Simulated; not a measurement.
This input for LaIrSi3 was spoiled on purpose:

```yaml
crystal:
  lattice:
    - [-2.149669505, 2.149669505, 4.9424725113]
    - [2.149669505, -2.149669505, 4.9424725113]
    - [2.149669505, 2.149669505, -4.9424725113]
  atoms:
    - { symbol: La, position: [-0.0013430732, -0.0013430732, 0.0] }
    - { symbol: Si, position: [0.7623210262, 0.2623210262, 0.5] }
    - { symbol: Si, position: [0.2623210262, 0.7623210262, 0.5] }
    - { symbol: Si, position: [0.412165409, 0.412165409, 0.0] }
    - { symbol: Ir, position: [0.6540356119, 0.6540356119, 0.0] }
basis:
  ecutwfc: 420
  ecutrho_ratio: 4
kpoints:
  mp_grid: { grid: [10, 10, 10] }
hamiltonian:
  xc: pbe
scf:
  max_iter: 50
output:
  forces: true
  stress: true
magnetization:
  noncollinear: true
  spin_orbit: true
```

Launched as:
```sh
dft run input.yaml --threads 4 --pin off --max-ram 8192MiB --backend cpu --events-out ev --progress --plain --runs-dir out
```

Q: What is wrong with it?

A: No occupation method. Against the sound input: scf.occupations: {"method": "gaussian", "width": 0.05} → null (the cap on iterations is only a precaution).

What the program printed:

```
Error: YAML parse error: `scf.occupations.method` is required: fixed only where the cell keeps a band gap throughout the run, explicit beside scf.occupations.values (under evaluate: without them), else a smearing such as fermi_dirac (scf.occupations.width is optional; its entry in the input reference gives the default)
```

The input was refused before any iteration. Cost: 0.02 s on 4 threads of Arm Neoverse V1, with other jobs on the host, peak memory 0.022 GiB. The run before the change (PBE with spin–orbit coupling, 420 eV, 10×10×10 mesh) gave:

```tsv
run	P (GPa)	gap on the mesh (eV)	cell moment (μB)	largest force component (eV/Å)
sound	0.0	metal	0.00 (no moment typed)	0.004
```

The chain of runs began from a cell as deposited in COD, expanded in volume.
